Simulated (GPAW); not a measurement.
# ZnCdSeS (P3m1) in GPAW: reference runs

How does ZnCdSeS come out in PBE? The cell is run as given and disturbed.

Program: GPAW 26.7.0. These are calculated values, not measurements. Logs are shortened: lines on timing, memory, paths and dates and some standing lists are left out, and cuts for length are marked. The log counts tension as positive stress, the text compression.

**1. The structure**

The structure is trigonal, space group P3m1 (No. 156). The conventional cell has a = 4.108 Å, b = 4.108 Å, c = 6.828 Å, α = 90.00°, β = 90.00°, γ = 120.00°. Cd (site symmetry 3m) has 1 S at 2.56 Å and 3 Se at 2.62 Å as nearest neighbours. Se (site symmetry 3m) has 1 Zn at 2.49 Å and 3 Cd at 2.62 Å as nearest neighbours. Zn (site symmetry 3m) has 3 S at 2.46 Å and 1 Se at 2.49 Å as nearest neighbours. Around S (site symmetry 3m) lie 3 Zn at 2.46 Å and 1 Cd at 2.56 Å.

The cell comes from a database or a generator and needn't be the stable form of this composition.

**2. Single point, PBE**

run.py

```python
from ase import Atoms
from ase.dft.bandgap import bandgap
from ase.io import write
from ase.units import Bohr, GPa
from gpaw import GPAW, PW
from gpaw.elf import elf_from_dft_calculation

atoms = Atoms(['Cd', 'Se', 'Zn', 'S'],
              cell=[[4.1075228786, 0.0, 0.0],
                    [-2.0537614393, 3.5572191595, 0.0],
                    [0.0, 0.0, 6.827649]],
              scaled_positions=[[0.0, 0.0, 0.51697],
                                [0.3333333333, 0.6666666667, 0.353565],
                                [0.3333333333, 0.6666666667, 0.989503],
                                [0.0, 0.0, 0.891962]],
              pbc=True)

calc = GPAW(mode=PW(600),
            xc='PBE',
            kpts={'size': (8, 8, 4), 'gamma': True},
            occupations={'name': 'fermi-dirac', 'width': 0.05},
            nbands=31,
            convergence={'density': 1e-05, 'energy': 1e-05},
            maxiter=150,
            txt='gpaw.txt')
atoms.calc = calc
energy = atoms.get_potential_energy()
forces = atoms.get_forces()
stress = atoms.get_stress()
calc.write('gs.gpw')
write('result.traj', atoms)
print(f'Energy: {energy:.6f} eV')
print('Forces (eV/A):')
print(forces.round(4))
print('Stress (GPa):', (stress / GPa).round(3))
print('Fermi level:', round(calc.get_fermi_level(), 4), 'eV')
print(f'Gap: {bandgap(calc)[0]:.4f} eV, direct: {bandgap(calc, direct=True)[0]:.4f} eV')

# fields on the real-space grid
write('density.cube', atoms, data=calc.get_pseudo_density() * Bohr**3)
write('potential.cube', atoms, data=calc.get_electrostatic_potential())
write('elf.cube', atoms, data=elf_from_dft_calculation(calc).data)
```

Potentials or basis: GPAW PAW data sets (gpaw-data 1.2.1), pw.

Started as:

```bash
> OMP_NUM_THREADS=1 python run.py
```

gpaw.txt:

```text
__  _  _
 | _ |_)|_||  |
 |__||  | ||/\| - 26.7.0

Input parameters:
  mode=PW(ecut=600.0),
  convergence={'density': 1e-05, 'energy': 1e-05},
  kpts=MonkhorstPack(size=(8, 8, 4), gamma=True),
  maxiter=150,
  nbands=31,
  occupations=Occupations(name='fermi-dirac', width=0.05),
  xc=XC(name='PBE')

Diagonalizing LCAO Hamiltonian
Converting LCAO to pw mode

         Zn

       S

       CdSe

Atoms  # Å, Bohr magnetons
|   | symbol |         x |        y |        z |    initial magnetic moments |
|---|--------|-----------|----------|----------|-----------------------------|
| 0 |     Cd |  0.000000 | 0.000000 | 3.529690 | ( 0.0000,  0.0000,  0.0000) |
| 1 |     Se | -0.000000 | 2.371479 | 2.414018 | ( 0.0000,  0.0000,  0.0000) |
| 2 |     Zn | -0.000000 | 2.371479 | 6.755979 | ( 0.0000,  0.0000,  0.0000) |
| 3 |      S |  0.000000 | 0.000000 | 6.090003 | ( 0.0000,  0.0000,  0.0000) |

Unit cell  # Å
| periodic |         x |        y |        z |  lengths |     angles |
|----------|-----------|----------|----------|----------|------------|
|      yes |  4.107523 | 0.000000 | 0.000000 | 4.107523 |  90.000000 |
|      yes | -2.053761 | 3.557219 | 0.000000 | 4.107523 |  90.000000 |
|      yes |  0.000000 | 0.000000 | 6.827649 | 6.827649 | 120.000000 |

Number of symmetries: 6
Symmetry operations  # r_c * U_cc + t_c -> r_c
|   | kind |            matrix            |
|---|------|------------------------------|
| 0 |  σ   |  1, 1, 0,  0,-1, 0,  0, 0, 1 |
| 1 |  E   |  1, 0, 0,  0, 1, 0,  0, 0, 1 |
| 2 |  C3  |  0, 1, 0, -1,-1, 0,  0, 0, 1 |
| 3 |  σ   |  0,-1, 0, -1, 0, 0,  0, 0, 1 |
| 4 |  σ   | -1, 0, 0,  1, 1, 0,  0, 0, 1 |
| 5 |  C3  | -1,-1, 0,  1, 0, 0,  0, 0, 1 |

BZ-sampling:
  Number of BZ points: 256
  Number of IBZ points: 35

  Monkhorst-Pack size: [8, 8, 4]
  Monkhorst-Pack shift: [0.0625, 0.0625, 0.125]

K-points  # in reciprocal-cell coordinates
|     |                                coordinates |     weight |
|-----|--------------------------------------------|------------|
|   0 | (  0.00000000,   0.00000000,   0.00000000) | 0.00390625 |
|   1 | (  0.00000000,   0.00000000,   0.25000000) | 0.00781250 |
|   2 | (  0.00000000,   0.00000000,   0.50000000) | 0.00390625 |
|   3 | (  0.12500000,   0.00000000,  -0.25000000) | 0.02343750 |
|   4 | (  0.12500000,   0.00000000,   0.00000000) | 0.02343750 |
|   5 | (  0.12500000,   0.00000000,   0.25000000) | 0.02343750 |
|   6 | (  0.12500000,   0.00000000,   0.50000000) | 0.02343750 |
|   7 | (  0.25000000,  -0.12500000,   0.00000000) | 0.02343750 |
|   8 | (  0.25000000,  -0.12500000,   0.25000000) | 0.04687500 |
|   9 | (  0.25000000,  -0.12500000,   0.50000000) | 0.02343750 |
| ... |                                            |            |
|  34 | (  0.50000000,   0.50000000,   0.50000000) | 0.01171875 |

Plane wave coefficients: 3369
Cutoff: 600.0 eV

Spin-components: 1 (collinear spins)
Bands:           31
Projectors:      22
Spin-degeneracy: 2
Datatype:        complex128

Parallelization:
  kpt:    1
  domain: 1
  band:   1

Density:
  Valence electrons: 36.0
  Components: 1
  Grid points: [24 24 40]
  Charge: 0.0  # |e|

Potential:
  Grid points: [24 24 40]

species:
  Cd:
    name:    Cadmium
    Z:       48.0
    valence: 12
    core:    36
    charge:  0.0  # [|e|]
    compensation charges:
      type: gauss
      rc: 0.38  # [Å]
      lmax: 2
    cutoffs:
      filter: 2.12  # [Å]
      core: 2.62  # [Å]
    projectors
    | kind |    occ | energy [eV] | rcut [Å] |
    |------|--------|-------------|----------|
    |   5s |  2.000 |      -5.655 |    1.191 |
    |   5p |  0.000 |      -1.186 |    1.228 |
    |   4d | 10.000 |     -11.739 |    1.164 |
    |    s |        |      21.556 |    1.191 |
    |    p |        |      26.026 |    1.228 |
    |    d |        |      15.473 |    1.164 |

    Using partial waves for Cd as LCAO basis

  Se:
    name:    Selenium
    Z:       34.0
    valence: 6
    core:    28
    charge:  0.0  # [|e|]
    compensation charges:
      type: gauss
      rc: 0.27  # [Å]
      lmax: 2
    cutoffs:
      filter: 1.77  # [Å]
      core: 2.67  # [Å]
    projectors
    | kind |    occ | energy [eV] | rcut [Å] |
    |------|--------|-------------|----------|
    |   4s |  2.000 |     -17.277 |    0.847 |
    |   4p |  4.000 |      -6.512 |    1.005 |
    |    s |        |       9.935 |    0.847 |
    |    p |        |      20.699 |    1.005 |
    |    d |        |       0.000 |    0.847 |

    Using partial waves for Se as LCAO basis

  Zn:
    name:    Zinc
    Z:       30.0
    valence: 12
    core:    18
    charge:  0.0  # [|e|]
    compensation charges:
      type: gauss
      rc: 0.37  # [Å]
      lmax: 2
    cutoffs:
      filter: 2.14  # [Å]
      core: 2.28  # [Å]
    projectors
    | kind |    occ | energy [eV] | rcut [Å] |
    |------|--------|-------------|----------|
    |   4s |  2.000 |      -5.977 |    1.286 |
    |   4p |  0.000 |      -1.117 |    1.270 |
    |   3d | 10.000 |     -10.142 |    1.180 |
    |    s |        |      21.234 |    1.286 |
    |    p |        |      26.095 |    1.270 |
    |    d |        |      17.070 |    1.180 |

    Using partial waves for Zn as LCAO basis

  S:
    name:    Sulfur
    Z:       16.0
    valence: 6
    core:    10
    charge:  0.0  # [|e|]
    compensation charges:
      type: gauss
      rc: 0.24  # [Å]
      lmax: 2
    cutoffs:
      filter: 1.77  # [Å]
      core: 1.66  # [Å]
    projectors
    | kind |    occ | energy [eV] | rcut [Å] |
    |------|--------|-------------|----------|
    |   3s |  2.000 |     -17.254 |    0.974 |
    |   3p |  4.000 |      -7.008 |    0.979 |
    |    s |        |       9.957 |    0.974 |
    |    p |        |      20.203 |    0.979 |
    |    d |        |       0.000 |    0.900 |

    Using partial waves for S as LCAO basis

Reference energy: -277995.597017  # eV

eigensolver:
  PPCG
  Converge bands: occupied
  niter=2

density mixing:
  MSR1-Mixer
  Pratt-step length: 0.05
  Maximum mixing coefficient: 0.75
  Old densities: 10
  SVD Regularization: 0.005
  Good broyden scale: 1.0
  Trust region scale: 1.0
  Backstep threshold: 4.0
  History deletion threshold: 6.0
  Fourier metric: weight=20.0, sigma=0.015

occupation numbers:
  Fermi-Dirac:
    width: 0.0500  # eV

poisson solver:
  ecut: 4800.0  # eV

xc functional:
  name: PBE with 2 nearest neighbor stencil

convergence criteria:
- Maximum integral of absolute [dens]ity change: 1e-05 electrons / valence electron
- Maximum [total energy] change in last 3 cyles: 1e-05 eV / valence electron
- Maximum integral of absolute [eigenst]ate change: 4e-08 eV^2 / valence electron
maximum number of iterations: 150

SCF iterations
|iter     | |      energy | eigst |  dens |
|---------|-|-------------|-------|-------|
|iter:   1| |  -13.077658 | -0.18 |       |
|iter:   2| |  -12.899760 | -1.93 | -1.17 |
|iter:   3| |  -12.299281 | -1.35 | -1.21 |
|iter:   4| |  -12.298406 | -2.72 | -1.78 |
|iter:   5| |  -12.299094 | -3.50 | -2.21 |
|iter:   6| |  -12.298571 | -4.02 | -2.74 |
|iter:   7| |  -12.298596 | -5.23 | -3.27 |
|iter:   8| |  -12.298607c| -6.04 | -3.62 |
|iter:   9| |  -12.298609c| -6.90 | -4.11 |
|iter:  10| |  -12.298609c| -8.04c| -4.84 |
|iter:  11| |  -12.298609c| -7.44c| -5.26c|

Converged in 11 steps
Energy contributions relative to reference atoms: (reference = -277995.597017)

Energy contributions:
  Kinetic:          27.010591
  Coulomb:         -24.368345
  Zero:              0.129630
  External:          0.000000
  Xc:              -15.070467
  Entropy:          -0.000035
  Spinorbit:         0.000000
  ----------------------------
  Free energy:     -12.298627
  Extrapolated:    -12.298609

dipole moment: (-15.676039, -21.744754, 16.510754)  # |e|*Ang

Fermi level: 3.902
Eigenvalues  # (at kpt = [0.000, 0.000, 0.000])
| band index |      eig [eV] | occ [0-2] |
|------------|---------------|-----------|
|          0 |        -9.299 |     2.000 |
|        ... |               |           |
|         10 |        -2.734 |     2.000 |
|         11 |        -2.734 |     2.000 |
|         12 |        -1.357 |     2.000 |
|         13 |         2.194 |     2.000 |
|         14 |         2.194 |     2.000 |
|         15 |         3.025 |     2.000 |
[... 8 lines left out ...]
|         24 |        10.776 |     0.000 |
|         25 |        11.408 |     0.000 |
|        ... |               |           |
|         30 |        14.902 |     0.000 |

Gap: 0.575 eV
Transition (v -> c):
  (s=0, k=0, n=17, [0.00, 0.00, 0.00]) -> (s=0, k=0, n=18, [0.00, 0.00, 0.00])
No difference between direct/indirect transitions

Forces  # eV/Ang
|        x |       y |        z |
|----------|---------|----------|
| -0.00000 | 0.00000 | -0.00849 |  # Cd   0
|  0.00000 | 0.00000 |  0.01169 |  # Se   1
|  0.00000 | 0.00000 |  0.03637 |  # Zn   2
| -0.00000 | 0.00000 | -0.03971 |  # S    3

Stress tensor  # eV/Ang^3
|         x |         y |         z |
|-----------|-----------|-----------|
|  0.003930 |  0.000000 |  0.000000 |
| -0.000000 |  0.003930 | -0.000000 |
|  0.000000 | -0.000000 |  0.003308 |

# Writing to gs.gpw (mode='')
```

It took 42 s on 1 thread of Intel Xeon 6975P-C (Granite Rapids), shared host; peak memory 0.26 GiB.

What came out:

```
Free energy            : -12.2986 eV
Pressure               : -0.6 GPa
Largest force          : 0.040 eV/Å
Band gap on the k mesh : 0.57 eV, direct
```

Forces on the atoms (eV/Å):
```
Cd   0.000  0.000 -0.008
Se   0.000  0.000  0.012
Zn   0.000  0.000  0.036
S    0.000  0.000 -0.040
```

As with any semilocal functional, this PBE gap is likely too small.

**3. Single point, PBE (atoms moved at random, drawn with an rms of 0.05 Å)**

run.py

```python
from ase import Atoms
from ase.dft.bandgap import bandgap
from ase.io import write
from ase.units import GPa
from gpaw import GPAW, PW

atoms = Atoms(['Cd', 'Se', 'Zn', 'S'],
              cell=[[4.1075228786, 0.0, 0.0],
                    [-2.0537614393, 3.5572191595, 0.0],
                    [0.0, 0.0, 6.827649]],
              scaled_positions=[[-0.005574, -0.002439, 0.515664],
                                [0.338826, 0.655436, 0.349642],
                                [0.332494, 0.67031, 0.98851],
                                [0.008689, 0.010287, 0.890163]],
              pbc=True)

calc = GPAW(mode=PW(600),
            xc='PBE',
            kpts={'size': (8, 8, 4), 'gamma': True},
            occupations={'name': 'fermi-dirac', 'width': 0.05},
            nbands=31,
            convergence={'density': 1e-05, 'energy': 1e-05},
            maxiter=150,
            txt='gpaw.txt')
atoms.calc = calc
energy = atoms.get_potential_energy()
forces = atoms.get_forces()
stress = atoms.get_stress()
calc.write('gs.gpw')
write('result.traj', atoms)
print(f'Energy: {energy:.6f} eV')
print('Forces (eV/A):')
print(forces.round(4))
print('Stress (GPa):', (stress / GPa).round(3))
print('Fermi level:', round(calc.get_fermi_level(), 4), 'eV')
print(f'Gap: {bandgap(calc)[0]:.4f} eV, direct: {bandgap(calc, direct=True)[0]:.4f} eV')
```

Potentials or basis: GPAW PAW data sets (gpaw-data 1.2.1), pw.

Started as:

```bash
> OMP_NUM_THREADS=1 python run.py
```

gpaw.txt:

```text
__  _  _
 | _ |_)|_||  |
 |__||  | ||/\| - 26.7.0

Input parameters:
  mode=PW(ecut=600.0),
  convergence={'density': 1e-05, 'energy': 1e-05},
  kpts=MonkhorstPack(size=(8, 8, 4), gamma=True),
  maxiter=150,
  nbands=31,
  occupations=Occupations(name='fermi-dirac', width=0.05),
  xc=XC(name='PBE')

Diagonalizing LCAO Hamiltonian
Converting LCAO to pw mode

         Zn

       S

       CdSe

Atoms  # Å, Bohr magnetons
|   | symbol |         x |         y |        z |    initial magnetic moments |
|---|--------|-----------|-----------|----------|-----------------------------|
| 0 |     Cd | -0.017886 | -0.008676 | 3.520773 | ( 0.0000,  0.0000,  0.0000) |
| 1 |     Se |  0.045626 |  2.331529 | 2.387233 | ( 0.0000,  0.0000,  0.0000) |
| 2 |     Zn | -0.010930 |  2.384440 | 6.749199 | ( 0.0000,  0.0000,  0.0000) |
| 3 |      S |  0.014563 |  0.036593 | 6.077721 | ( 0.0000,  0.0000,  0.0000) |

Unit cell  # Å
| periodic |         x |        y |        z |  lengths |     angles |
|----------|-----------|----------|----------|----------|------------|
|      yes |  4.107523 | 0.000000 | 0.000000 | 4.107523 |  90.000000 |
|      yes | -2.053761 | 3.557219 | 0.000000 | 4.107523 |  90.000000 |
|      yes |  0.000000 | 0.000000 | 6.827649 | 6.827649 | 120.000000 |

Number of symmetries: 1
Symmetry operations  # r_c * U_cc + t_c -> r_c
|   | kind |            matrix            |
|---|------|------------------------------|
| 0 |  E   |  1, 0, 0,  0, 1, 0,  0, 0, 1 |

BZ-sampling:
  Number of BZ points: 256
  Number of IBZ points: 132

  Monkhorst-Pack size: [8, 8, 4]
  Monkhorst-Pack shift: [0.0625, 0.0625, 0.125]

K-points  # in reciprocal-cell coordinates
|     |                                coordinates |     weight |
|-----|--------------------------------------------|------------|
|   0 | (  0.00000000,   0.00000000,   0.00000000) | 0.00390625 |
|   1 | (  0.00000000,   0.00000000,   0.25000000) | 0.00781250 |
|   2 | (  0.00000000,   0.00000000,   0.50000000) | 0.00390625 |
|   3 | (  0.00000000,   0.12500000,  -0.25000000) | 0.00781250 |
|   4 | (  0.00000000,   0.12500000,   0.00000000) | 0.00781250 |
|   5 | (  0.00000000,   0.12500000,   0.25000000) | 0.00781250 |
|   6 | (  0.00000000,   0.12500000,   0.50000000) | 0.00781250 |
|   7 | (  0.00000000,   0.25000000,  -0.25000000) | 0.00781250 |
|   8 | (  0.00000000,   0.25000000,   0.00000000) | 0.00781250 |
|   9 | (  0.00000000,   0.25000000,   0.25000000) | 0.00781250 |
| ... |                                            |            |
| 131 | (  0.50000000,   0.50000000,   0.50000000) | 0.00390625 |

Plane wave coefficients: 3369
Cutoff: 600.0 eV

Spin-components: 1 (collinear spins)
Bands:           31
Projectors:      22
Spin-degeneracy: 2
Datatype:        complex128

Parallelization:
  kpt:    1
  domain: 1
[... 103 lines left out ...]
    |   3p |  4.000 |      -7.008 |    0.979 |
    |    s |        |       9.957 |    0.974 |
    |    p |        |      20.203 |    0.979 |
    |    d |        |       0.000 |    0.900 |

    Using partial waves for S as LCAO basis

Reference energy: -277995.597017  # eV

eigensolver:
  PPCG
  Converge bands: occupied
  niter=2

density mixing:
  MSR1-Mixer
  Pratt-step length: 0.05
  Maximum mixing coefficient: 0.75
  Old densities: 10
  SVD Regularization: 0.005
  Good broyden scale: 1.0
  Trust region scale: 1.0
  Backstep threshold: 4.0
  History deletion threshold: 6.0
  Fourier metric: weight=20.0, sigma=0.015

occupation numbers:
  Fermi-Dirac:
    width: 0.0500  # eV

poisson solver:
  ecut: 4800.0  # eV

xc functional:
  name: PBE with 2 nearest neighbor stencil

convergence criteria:
- Maximum integral of absolute [dens]ity change: 1e-05 electrons / valence electron
- Maximum [total energy] change in last 3 cyles: 1e-05 eV / valence electron
- Maximum integral of absolute [eigenst]ate change: 4e-08 eV^2 / valence electron
maximum number of iterations: 150

SCF iterations
|iter     | |      energy | eigst |  dens |
|---------|-|-------------|-------|-------|
|iter:   1| |  -13.066728 | -0.18 |       |
|iter:   2| |  -12.887200 | -1.93 | -1.17 |
|iter:   3| |  -12.282858 | -1.35 | -1.21 |
|iter:   4| |  -12.282041 | -2.73 | -1.78 |
|iter:   5| |  -12.282748 | -3.50 | -2.21 |
|iter:   6| |  -12.282226 | -4.03 | -2.74 |
|iter:   7| |  -12.282252 | -5.23 | -3.27 |
|iter:   8| |  -12.282263c| -6.03 | -3.62 |
|iter:   9| |  -12.282265c| -6.89 | -4.11 |
|iter:  10| |  -12.282265c| -8.03c| -4.83 |
|iter:  11| |  -12.282265c| -7.42c| -5.27c|

Converged in 11 steps
Energy contributions relative to reference atoms: (reference = -277995.597017)

Energy contributions:
  Kinetic:          27.009268
  Coulomb:         -24.354723
  Zero:              0.129123
  External:          0.000000
  Xc:              -15.065915
  Entropy:          -0.000037
  Spinorbit:         0.000000
  ----------------------------
  Free energy:     -12.282283
  Extrapolated:    -12.282265

dipole moment: (-2.102710, 1.998279, 16.258453)  # |e|*Ang

Fermi level: 3.907
Eigenvalues  # (at kpt = [0.000, 0.000, 0.000])
| band index |      eig [eV] | occ [0-2] |
|------------|---------------|-----------|
|          0 |        -9.301 |     2.000 |
|        ... |               |           |
|         10 |        -2.737 |     2.000 |
|         11 |        -2.736 |     2.000 |
|         12 |        -1.379 |     2.000 |
|         13 |         2.151 |     2.000 |
|         14 |         2.236 |     2.000 |
|         15 |         3.008 |     2.000 |
[... 8 lines left out ...]
|         24 |        10.903 |     0.000 |
|         25 |        11.441 |     0.000 |
|        ... |               |           |
|         30 |        14.800 |     0.000 |

Gap: 0.550 eV
Transition (v -> c):
  (s=0, k=0, n=17, [0.00, 0.00, 0.00]) -> (s=0, k=0, n=18, [0.00, 0.00, 0.00])
No difference between direct/indirect transitions

Forces  # eV/Ang
|        x |        y |        z |
|----------|----------|----------|
|  0.27620 | -0.12503 | -0.02771 |  # Cd   0
| -0.29525 |  0.17186 |  0.12618 |  # Se   1
|  0.08020 |  0.06476 | -0.03425 |  # Zn   2
| -0.06119 | -0.11156 | -0.06434 |  # S    3

Stress tensor  # eV/Ang^3
|         x |         y |         z |
|-----------|-----------|-----------|
|  0.007225 | -0.003674 | -0.002854 |
| -0.003674 |  0.001544 |  0.000831 |
| -0.002854 |  0.000831 |  0.001934 |

# Writing to gs.gpw (mode='')
```

It took 2.3 min on 1 thread of Intel Xeon 6975P-C (Granite Rapids), shared host; peak memory 0.52 GiB.

What came out:

| Quantity | Value |
| --- | --- |
| Free energy | -12.2823 eV |
| Pressure | -0.6 GPa |
| Largest force | 0.364 eV/Å |
| Band gap on the k mesh | 0.55 eV, direct |

Forces on the atoms (eV/Å):
```
Cd   0.276 -0.125 -0.028
Se  -0.295  0.172  0.126
Zn   0.080  0.065 -0.034
S   -0.061 -0.112 -0.064
```

Stress tensor (GPa, compression positive):
```
-1.16  0.59  0.46
 0.59 -0.25 -0.13
 0.46 -0.13 -0.31
```

Levels at points of the mesh, in eV from the valence-band top:
| k point | band 16 | band 17 | band 18 | band 19 | band 20 | band 21 |
| --- | --- | --- | --- | --- | --- | --- |
| (0.00, 0.00, 0.00) | -0.60 | -0.06 | 0.00 | 0.55 | 2.43 | 5.57 |
| (0.00, 0.00, 0.50) | -1.26 | -0.22 | -0.12 | 1.84 | 2.91 | 4.94 |
| (0.00, 0.50, 0.00) | -2.39 | -1.89 | -0.80 | 2.82 | 3.45 | 4.63 |
| (0.00, 0.50, 0.50) | -1.84 | -1.70 | -1.10 | 2.49 | 2.81 | 4.20 |
| (0.50, 0.00, 0.00) | -2.41 | -1.81 | -0.80 | 2.73 | 3.41 | 4.51 |
| (0.50, 0.00, 0.50) | -1.89 | -1.72 | -1.10 | 2.48 | 2.92 | 4.11 |
| (0.50, 0.50, 0.00) | -2.40 | -1.74 | -0.80 | 2.79 | 3.31 | 4.39 |
| (0.50, 0.50, 0.50) | -1.89 | -1.75 | -1.11 | 2.61 | 2.84 | 4.17 |
